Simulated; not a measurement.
Wanted: the native input for a run.

```yaml
Task: relaxation of the atoms
Functional: PBE
Potentials_or_basis: built-in PAW
Cutoff: "420 eV (not typed: the program's choice for these potentials)"
k_mesh: 9 × 9 × 1
Occupations: fermi-dirac, width 0.05 eV
Spin: no spin polarisation
Boundary_along_the_surface_normal: dipole_correction
Atoms_held_counted_from_0: "[0, 1, 2]"
Miller: "[0, 0, 1]"
Bulk_formula: CuCl2
```

CuCl2, a slab with vacuum:

```xyz
6
Lattice="3.2995 0.0000 0.0000 -1.6498 3.4519 0.0000 0.0000 0.0000 23.4240" Properties=species:S:1:pos:R:3 pbc="T T T"
Cl    0.0000    0.6168    7.5000
Cu    0.0000    3.2677    8.8247
Cl    1.6497    2.4668   10.1494
Cl    1.6497    0.4327   13.2746
Cu    1.6498    3.0836   14.5993
Cl    0.0000    2.2826   15.9240
```

The cell isn't the ideal one: the (0 0 1) slab of CuCl2, cut from the database cell, not relaxed.

One way to write it, as run:

input.yaml

```yaml
crystal:
  lattice:
    - [3.2995, 0.0, 0.0]
    - [-1.64975, 3.4519, 0.0]
    - [0.0, 0.0, 23.424001068]
  atoms:
    - { symbol: Cl, position: [0.0893452345, 0.178690469, 0.3201844116] }
    - { symbol: Cu, position: [0.4733262841, 0.9466525682, 0.3767373263] }
    - { symbol: Cl, position: [0.8573073336, 0.7146146673, 0.433290241] }
    - { symbol: Cl, position: [0.5626715186, 0.1253430372, 0.566709759] }
    - { symbol: Cu, position: [0.9466525682, 0.8933051363, 0.6232626737] }
    - { symbol: Cl, position: [0.3306336177, 0.6612672354, 0.6798155884] }
hamiltonian:
  xc: pbe
  pseudopotentials: { kind: paw }
kpoints:
  mp_grid: { grid: [9, 9, 1] }
scf:
  occupations: { method: fermi_dirac, width: 0.05 }
output:
  forces: true
  eigenvalues: true
relax:
  f_tol: 0.02
  max_steps: 40
  constraints: [{ sites: [0, 1, 2] }]
efield:
  axis: 3
  dipole_correction: true
  ramp_width: 0.04
```

Potentials or basis: built-in PAW.

Run with:

```sh
$ dft run input.yaml --threads 4 --pin off --max-ram 11264MiB --backend cpu --events-out ev --progress --plain --runs-dir out
```

Results of the run:

```yaml
Energy_gained_by_relaxing: 6.4 meV/atom
Ionic_steps: 8
Largest_force_after_relaxing: 0.339 eV/Å
Band_gap_on_the_k_mesh: none (metal or under the smearing width)
Work_function_of_the_upper_face: 6.47 eV
Work_function_of_the_lower_face: 6.41 eV
Dipole_across_the_slab: -0.004 e·Å
```

Caveat: the run has no spin polarisation; semilocal functionals often make such compounds metallic where correlation or magnetic order opens a gap, which also shifts bond lengths.

Run time: 78 s on 4 threads of Arm Neoverse V1, with other jobs on the host, peak memory 0.66 GiB.
